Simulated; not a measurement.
In2O3: random displacements

Level of theory: DFT r2SCAN, scalar-relativistic, plane waves, PAW. The runs took a 500 eV cutoff, a Γ-centred 6×6×6 mesh and Gaussian smearing (0.05 eV). No spin polarisation. Energies are free energies at this smearing, counted from the undisturbed cell; pressure is positive in compression.

The undisturbed cell (relaxed at this level; this form isn't the usual structure):

```
CELL_PARAMETERS angstrom
2.75394 1.58999 4.85342
-2.75394 1.58999 4.85342
0.00000 -3.17997 4.85342
ATOMIC_POSITIONS crystal
In 0.35707 0.35707 0.35707
In 0.14293 0.14293 0.14293
In 0.64293 0.64293 0.64293
In 0.85707 0.85707 0.85707
O 0.54657 0.95343 0.25000
O 0.25000 0.54657 0.95343
O 0.95343 0.25000 0.54657
O 0.45343 0.04657 0.75000
O 0.75000 0.45343 0.04657
O 0.04657 0.75000 0.45343
```

The atoms are displaced (Å, in the unstrained cell):

```csv
atom,ux,uy,uz
In1,-0.085,0.144,-0.006
In2,0.139,-0.119,0.003
In3,0.395,-0.022,0.058
In4,0.056,-0.127,-0.050
O5,0.046,-0.166,0.190
O6,-0.038,0.327,-0.116
O7,-0.193,-0.118,0.007
O8,-0.080,0.188,0.097
O9,-0.107,-0.301,0.134
O10,-0.131,0.193,-0.317
```

The cell is not strained.

What are the energy change, the stress and the forces?

ΔE = 624.2 meV/atom; stress (xx, yy, zz, yz, xz, xy; compression positive) (23.94, 6.72, 16.99, 10.69, -16.05, 8.06) GPa; gap on the mesh 0.83 eV.
```tsv
atom	Fx (eV/Å)	Fy	Fz
In1	0.17	-4.18	-3.02
In2	-0.91	2.61	1.51
In3	-16.88	-2.00	7.57
In4	-1.84	0.16	0.90
O5	-1.13	1.63	-2.13
O6	0.57	-1.98	0.30
O7	15.65	1.25	-9.47
O8	0.48	-2.29	0.66
O9	2.84	5.59	2.61
O10	1.05	-0.78	1.08
```

Cost: 1 run of about 0.82 core-minutes, on AMD EPYC 9R45 (Zen 5) (shared hosts).